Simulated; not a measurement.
# NiO2: tests of the settings

An exercise on one series of results from a longer session: the logs are not shown, and one member is left open.

Program: an electronic-structure code. Level of theory: DFT PBEsol, scalar-relativistic, plane waves, PAW for the base; runs at other levels say so in their headings and inputs. These are calculated values, not measurements.

## The starting structure

Symmetry: C2/m, No. 12, monoclinic system. Conventional cell: a = 4.875 Å, b = 2.814 Å, c = 4.802 Å, α = 90.00°, β = 109.55°, γ = 90.00°. Around Ni (site symmetry 2/m) lie 6 O at 1.92 to 1.95 Å. Around O (site symmetry m) lie 3 Ni at 1.92 to 1.95 Å.

Cell or atoms stand a little off a more symmetric structure (R-3m at a tolerance of 0.3 Å), so results at this geometry aren't those of that ideal crystal.

As a file:

```xyz
3
Lattice="2.4377 -1.4070 0.0000 2.4377 1.4070 0.0000 -1.6073 0.0000 4.5253" Properties=species:S:1:pos:R:3 pbc="T T T"
Ni    0.0000    0.0000    0.0000
O     3.2268    0.0000    1.0453
O     0.0413    0.0000    3.4800
```

Source of the structure: the Crystallography Open Database. It is taken as it stands there.

## The base input

Input file input.yaml:

```yaml
crystal:
  lattice:
    - [2.4377, -1.40705, 0.0]
    - [2.4377, 1.40705, 0.0]
    - [-1.60732, 0.0, 4.52531]
  atoms:
    - { symbol: Ni, position: [0.0, 0.0, 0.0] }
    - { symbol: O, position: [0.738, 0.738, 0.231] }
    - { symbol: O, position: [0.262, 0.262, 0.769] }
basis:
  ecutwfc: 420
kpoints:
  mp_grid: { grid: [12, 12, 6] }
hamiltonian:
  xc: pbesol
scf:
  occupations: { method: gaussian, width: 0.02 }
output:
  forces: true
  stress: true
  eigenvalues: true
  populations: true
```

It was run beforehand and gave: -2307.8478 eV/atom at zero smearing, pressure -17.37 GPa, largest force 2.117 eV/Å, gap on the mesh 0.68 eV, in 7 SCF cycles and 7.5 s.

The first run:

Input file input.yaml:

```yaml
crystal:
  lattice:
    - [2.4377, -1.40705, 0.0]
    - [2.4377, 1.40705, 0.0]
    - [-1.60732, 0.0, 4.52531]
  atoms:
    - { symbol: Ni, position: [0.0, 0.0, 0.0] }
    - { symbol: O, position: [0.738, 0.738, 0.231] }
    - { symbol: O, position: [0.262, 0.262, 0.769] }
basis:
  ecutwfc: 420
kpoints:
  mp_grid: { grid: [12, 12, 6] }
hamiltonian:
  xc: lda
scf:
  occupations: { method: gaussian, width: 0.02 }
output:
  forces: true
  stress: true
  eigenvalues: true
relax:
  adjacent_minimum: "off"
  f_tol: 0.01
  max_steps: 60
  cell: { stress_tol: 0.05 }
```

Started as:

```console
> dft run input.yaml --threads 1 --pin off --max-ram 2560MiB --backend cpu --events-out ev --progress --plain --runs-dir out
```

Steps of the session up to this table: Relaxation, functional: LDA; Relaxing with functional PBEsol; Relaxing with functional PBE; Relaxing with functional r2SCAN.

One table of the session follows, with a row left open; its other results are not shown here.

It belongs to the step «The sweep of the functional of a full relaxation side by side». 

```
functional  a (Å)  c (Å)   α (°)   β (°)  volume (Å³/atom)
       LDA  2.762  4.586  107.52  107.52              9.47
    PBEsol      ?      ?       ?       ?                 ?
       PBE  2.821  5.551  104.63  104.63             12.20
    r2SCAN  2.776  4.881  106.44  106.44             10.27
```

Estimate the missing values for PBEsol.

The run gave: a (Å): 2.785; c (Å): 5.117; α (°): 105.75; β (°): 105.75; volume (Å³/atom): 10.88. In the column «a (Å)» it lies between r2SCAN (2.776) and PBE (2.821).

Caveats from the session: The reported cell holds thermal expansion and zero-point motion, which these runs lack, so a slightly small volume is expected. Layers here are held mostly by dispersion, which this level lacks, so their spacing and the stiffness across them are unreliable there.

Wall time of the runs with 3 atoms in the input, where recorded: PBEsol single point, 10 s; LDA cell relaxation, 1.8 min; r2SCAN cell relaxation, 2.3 min; PBEsol cell relaxation, 2.6 min; PBE cell relaxation, 4.2 min. They ran on one thread of Arm Neoverse V1 or Intel Xeon at 2.7 GHz. This isn't a like-for-like benchmark. The hosts were shared with other jobs. The program was a development build.
